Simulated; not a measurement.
Clean, relaxed (101) surface of WC, space group P-6m2 (No. 187) (top face towards +c; atoms held fixed, by place in the list: 1, 2, 3, 4):

```
CELL_PARAMETERS angstrom
2.89841 0.00000 0.00000
-1.44921 3.78100 0.00000
0.00000 0.00000 22.94437
ATOMIC_POSITIONS crystal
W 0.72036 0.44073 0.37046
C 0.00709 0.01418 0.38410
W 0.44073 0.88145 0.45228
C 0.72745 0.45490 0.46591
W 0.16071 0.32195 0.53469
C 0.44510 0.89103 0.54720
W 0.87611 0.75293 0.61495
C 0.18070 0.36178 0.62715
```

Computed with an electronic-structure code, DFT PBEsol, scalar-relativistic, plane waves, PAW. Settings: cutoff 420 eV, Γ-centred mesh 11×8×1 on the computed 8-atom cell, Gaussian smearing of 0.10 eV; no spin polarisation. The cell repeats along c with a dipole correction in the vacuum.

OH is adsorbed on the top face, one adsorbate per 11.0 Å², and relaxed from 3 starting sites (fractions of a and b). The adsorption energy is E(slab + adsorbate) − E(slab) − E(free adsorbate, spin-polarised where open-shell). Heights count from the highest slab atom after relaxation. Δφ is the top face's. Δp counts per cell along +c. Bonded neighbours lie within 1.25 times the sum of covalent radii (1.35 for H) and, on that scale, within 12 % of the closest. With the adsorbate the cell is lengthened along c to keep the vacuum.

```tsv
start	ends at	E_ads (eV)	height (Å)	shortest contact	Δφ (eV)	Δp (e·Å)	whole?
top (C) at (0.18, 0.36)	(0.41, 0.45), 2 bonded neighbours (C and W)	-2.92	1.26	O–C 1.50 Å	-0.86	+0.054	yes
hollow (W-C) at (0.53, 0.06)	(0.43, 0.87), 2 bonded neighbours (W)	-4.12	1.49	O–W 2.16 Å	-0.09	+0.006	yes
bridge (C-W) at (0.03, 0.06)	(0.88, 0.79), 1 bonded neighbour (W)	-3.94	1.89	O–W 1.92 Å	+0.62	-0.036	yes
```

Among the sites tried, the lowest end comes from the hollow (W-C) at (0.53, 0.06) start; other sites may lie lower.

Each end is the local minimum or symmetric point that its start leads to. The slab is only 5.9 Å thick, so the energies aren't converged with thickness.

Spin polarisation was left out, and a magnetic state may lie lower.

Cost: 4 runs of about 69 core-minutes in all, on Arm Neoverse V2 (shared hosts).